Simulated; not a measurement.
A plane-wave DFT run (scalar-relativistic PAW potentials unless the input names others): input and command.

```yaml
crystal:
  lattice:
    - [-1.2115244591, 1.2115244591, 1.2115244591]
    - [1.2115244591, -1.2115244591, 1.2115244591]
    - [1.2115244591, 1.2115244591, -1.2115244591]
  atoms:
    - { symbol: Be, position: [0.0, 0.0, 0.0] }
basis:
  ecutwfc: "30 meV"
kpoints:
  mp_grid: { grid: [24, 24, 24] }
hamiltonian:
  xc: pbe
scf:
  occupations: { method: gaussian, width: 0.1 }
  max_iter: 60
output:
  forces: true
  eigenvalues: true
  stress: true
```

```bash
dft run input.yaml --threads 1 --pin off --max-ram 2560MiB --backend cpu --events-out ev --progress --plain --runs-dir out
```

What will the program do with this input?

The program refuses it, because of a cutoff in the wrong unit (basis.ecutwfc: 420 → "30 meV"). With the sound run's settings it is accepted.

Abridged log:
```
Error: inconsistent input (basis.ecutwfc, kpoints): the smallest per-k basis holds n_pw = 0 plane waves (k-point 1, counted from 0 among those solved) but the deck needs at least 2 band(s) per channel, and no run solves more bands than the smallest per-k basis has plane waves; raise basis.ecutwfc until the smallest per-k basis, which caps the automatic band count, holds at least 2 plane waves
```